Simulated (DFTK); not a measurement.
# TlBr (Pm-3m) in DFTK: settings compared

The runs below take TlBr through single point, with PBE, PBEsol.

Program: DFTK 0.8.2. These are calculated values, not measurements. Logs are shortened: lines on timing, memory, paths and dates and some standing lists are left out, and cuts for length are marked.

## (1) The crystal as given

Symmetry: Pm-3m, No. 221, cubic system. Conventional cell: a = 3.980 Å, b = 3.980 Å, c = 3.980 Å, α = 90.00°, β = 90.00°, γ = 90.00°. Around Tl (site symmetry m-3m) lie 8 Br at 3.45 Å. Br (site symmetry m-3m) is surrounded by 8 Tl at 3.45 Å.

## (2) Single point, PBE

run.jl

```julia
using DFTK
using PseudoPotentialData
using Unitful, UnitfulAtomic
using LinearAlgebra, Printf
include("save.jl")
disable_threading()

# lattice vectors are the columns
lattice = austrip(1u"Å") * [          3.98            0.0            0.0;
                      0.0           3.98            0.0;
                      0.0            0.0           3.98]
symbols   = [:Tl, :Br]
positions = [[0.0, 0.0, 0.0],
             [0.5, 0.5, 0.5]]
pseudopotentials = PseudoFamily("dojo.nc.sr.pbe.v0_4_1.standard.upf")
elements = Dict(s => ElementPsp(s, pseudopotentials) for s in unique(symbols))
atoms    = [elements[s] for s in symbols]

build_model(lattice, positions; symmetries=true) =
    model_DFT(lattice, atoms, positions;
              functionals=PBE(),
              temperature=austrip(0.05u"eV"),
              smearing=Smearing.FermiDirac(),
              symmetries)
Ecut  = 37.0  # hartree
kgrid = [7, 7, 7]
tol   = 1e-6
to_GPa = ustrip(uconvert(u"GPa", 1u"hartree/bohr^3"))

model = build_model(lattice, positions)
basis = PlaneWaveBasis(model; Ecut, kgrid)
display(basis)
scfres = self_consistent_field(basis;
                               tol,
                               nbandsalg=AdaptiveBands(model; n_bands_converge=15))
display(scfres.energies)
@printf "Fermi level: %.6f eV\n" ustrip(auconvert(u"eV", something(scfres.εF, NaN)))
forces = compute_forces_cart(scfres)
println("Forces (eV/Å)")
for (s, f) in zip(symbols, forces)
    @printf "%-3s %12.6f %12.6f %12.6f\n" s ustrip.(auconvert.(u"eV/Å", f))...
end
stress = compute_stresses_cart(scfres)
println("Stress (GPa)")
display(round.(stress * to_GPa; digits=4))
println("Levels at the first k-point (eV): ", round.(ustrip.(auconvert.(u"eV", scfres.eigenvalues[1][1:scfres.n_bands_converge])); digits=4))
save_scf!(scfres; forces, stress)
```

Potentials or basis: dojo.nc.sr.pbe.v0_4_1.standard.upf (PBE).

Run with:

```bash
> julia --threads=1 run.jl  # save.jl only writes the numbers to a file and isn't shown; printed stress counts tension as positive; times include loading and compiling
```

Standard output:

```text
PlaneWaveBasis discretization:

    Ecut                 : 37.0 Ha
    fft_size             : (45, 45, 45), 91125 total points
    kgrid                : MonkhorstPack([7, 7, 7])
    num.   red. kpoints  : 343
    num. irred. kpoints  : 20

    Discretized Model(gga_x_pbe+gga_c_pbe, 3D):
        lattice (in Bohr)    : [7.52111   , 0         , 0         ]
                               [0         , 7.52111   , 0         ]
                               [0         , 0         , 7.52111   ]
        unit cell volume     : 425.45 Bohr³

        atoms                : BrTl
        pseudopot. family    : PseudoFamily("dojo.nc.sr.pbe.v0_4_1.standard.upf")

        num. electrons       : 20
        spin polarization    : none
        temperature          : 0.0018375 Ha
        smearing             : DFTK.Smearing.FermiDirac()

        terms                : Kinetic()
                               AtomicLocal()
                               AtomicNonlocal()
                               Ewald(nothing)
                               PspCorrection()
                               Hartree()
                               Xc(gga_x_pbe, gga_c_pbe)
                               Entropy()
n     Energy            log10(ΔE)   log10(Δρ)   Diag   Δtime
---   ---------------   ---------   ---------   ----   ------
  1   -76.58458517651                   -1.17    4.3    7.09s
  2   -76.59955489005       -1.82       -1.60    1.0    3.60s
  3   -76.60119746158       -2.78       -1.96    3.0    3.95s
  4   -76.60144671114       -3.60       -2.69    2.0    3.35s
  5   -76.60145351106       -5.17       -3.05    2.7    3.81s
  6   -76.60145423713       -6.14       -3.68    1.6    3.13s
  7   -76.60145434074       -6.98       -4.19    2.4    3.99s
  8   -76.60145434246       -8.76       -4.87    2.0    3.19s
  9   -76.60145434278       -9.50       -5.17    2.4    3.04s
 10   -76.60145434283      -10.29       -6.07    1.9    3.17s
Energy breakdown (in Ha):
    Kinetic             35.8160737
    AtomicLocal         -45.1301492
    AtomicNonlocal      -8.4378268
    Ewald               -50.8224982
    PspCorrection       2.3053930
    Hartree             14.0299588
    Xc                  -24.3624056
    Entropy             -0.0000000

    total               -76.601454342829
Fermi level: 3.176848 eV
Forces (eV/Å)
Tl      0.000000     0.000000     0.000000
Br     -0.000000     0.000000     0.000000
Stress (GPa)
3×3 StaticArraysCore.SMatrix{3, 3, Float64, 9} with indices SOneTo(3)×SOneTo(3):
 -1.1878   0.0      0.0
  0.0     -1.1878   0.0
  0.0      0.0     -1.1878
Levels at the first k-point (eV): [-11.5442, -7.9072, -7.9072, -7.7304, -7.7304, -7.7304, -2.4597, 0.8916, 0.8916, 0.8916, 9.2105, 9.2105, 9.4168, 9.4168, 9.4168]
```

It took 87 s on 1 thread of Intel Xeon 6975P-C (Granite Rapids), shared host; peak memory 1.7 GiB.

What came out:

| Property | Result |
| --- | --- |
| Free energy | -2084.4318 eV |
| Pressure | 1.2 GPa |
| Band gap on the k mesh | 2.30 eV, direct |

Caveat: spin-orbit coupling is left out, which as a rule narrows the gap of such compounds by several tenths of an eV; an odd mesh through Γ misses points on the zone boundary, where band edges often lie.

## (3) Single point, PBEsol

Edit run.jl of step 2 so:

```diff
@@ -14,3 +14,3 @@
              [0.5, 0.5, 0.5]]
-pseudopotentials = PseudoFamily("dojo.nc.sr.pbe.v0_4_1.standard.upf")
+pseudopotentials = PseudoFamily("dojo.nc.sr.pbesol.v0_4_1.standard.upf")
 elements = Dict(s => ElementPsp(s, pseudopotentials) for s in unique(symbols))
@@ -20,3 +20,3 @@
     model_DFT(lattice, atoms, positions;
-              functionals=PBE(),
+              functionals=PBEsol(),
               temperature=austrip(0.05u"eV"),
```

Potentials or basis: dojo.nc.sr.pbesol.v0_4_1.standard.upf (PBEsol).

Run with:

```bash
> julia --threads=1 run.jl  # save.jl only writes the numbers to a file and isn't shown; printed stress counts tension as positive; times include loading and compiling
```

Standard output:

```text
PlaneWaveBasis discretization:

    Ecut                 : 37.0 Ha
    fft_size             : (45, 45, 45), 91125 total points
    kgrid                : MonkhorstPack([7, 7, 7])
    num.   red. kpoints  : 343
    num. irred. kpoints  : 20

    Discretized Model(gga_x_pbe_sol+gga_c_pbe_sol, 3D):
        lattice (in Bohr)    : [7.52111   , 0         , 0         ]
                               [0         , 7.52111   , 0         ]
                               [0         , 0         , 7.52111   ]
        unit cell volume     : 425.45 Bohr³

        atoms                : BrTl
        pseudopot. family    : PseudoFamily("dojo.nc.sr.pbesol.v0_4_1.standard.upf")

        num. electrons       : 20
        spin polarization    : none
        temperature          : 0.0018375 Ha
        smearing             : DFTK.Smearing.FermiDirac()

        terms                : Kinetic()
                               AtomicLocal()
                               AtomicNonlocal()
                               Ewald(nothing)
                               PspCorrection()
                               Hartree()
                               Xc(gga_x_pbe_sol, gga_c_pbe_sol)
                               Entropy()
n     Energy            log10(ΔE)   log10(Δρ)   Diag   Δtime
---   ---------------   ---------   ---------   ----   ------
  1   -76.44708099930                   -1.20    4.3    6.57s
  2   -76.46061622415       -1.87       -1.62    1.0    3.64s
  3   -76.46208210247       -2.83       -1.96    3.0    4.07s
  4   -76.46232221118       -3.62       -2.70    2.0    3.88s
  5   -76.46232964661       -5.13       -3.08    2.9    5.08s
  6   -76.46233037364       -6.14       -3.67    1.6    3.40s
  7   -76.46233046756       -7.03       -4.18    2.1    3.89s
  8   -76.46233047009       -8.60       -4.84    2.0    4.18s
  9   -76.46233047040       -9.51       -5.24    2.4    3.86s
 10   -76.46233047043      -10.42       -6.08    2.0    4.12s
Energy breakdown (in Ha):
    Kinetic             35.7569145
    AtomicLocal         -45.1881931
    AtomicNonlocal      -8.3314048
    Ewald               -50.8224982
    PspCorrection       2.2655154
    Hartree             13.9885178
    Xc                  -24.1311822
    Entropy             -0.0000000

    total               -76.462330470434
Fermi level: 3.031444 eV
Forces (eV/Å)
Tl      0.000000     0.000000    -0.000000
Br     -0.000000     0.000000     0.000000
Stress (GPa)
3×3 StaticArraysCore.SMatrix{3, 3, Float64, 9} with indices SOneTo(3)×SOneTo(3):
 1.2041  0.0     0.0
 0.0     1.2041  0.0
 0.0     0.0     1.2041
Levels at the first k-point (eV): [-11.6474, -7.944, -7.944, -7.7648, -7.7648, -7.7648, -2.6017, 0.7988, 0.7988, 0.7988, 8.9851, 8.9851, 9.2788, 9.2788, 9.2788]
```

Wall time 1.8 min (1 thread of AMD EPYC 7R43 (Zen 3), shared host); peak memory 1.6 GiB.

What came out:

```
Free energy            : -2080.6460 eV
Pressure               : -1.2 GPa
Band gap on the k mesh : 2.19 eV, direct
```

Levels at points of the mesh, in eV from the valence-band top:
```tsv
k point	band 6	band 7	band 8	band 9	band 10	band 11	band 12	band 13	band 14	band 15
(0.00, 0.00, 0.00)	-9.70	-4.54	-1.14	-1.14	-1.14	7.05	7.05	7.34	7.34	7.34
```

Caveat: spin-orbit coupling is left out, which as a rule narrows the gap of such compounds by several tenths of an eV; an odd mesh through Γ misses points on the zone boundary, where band edges often lie.
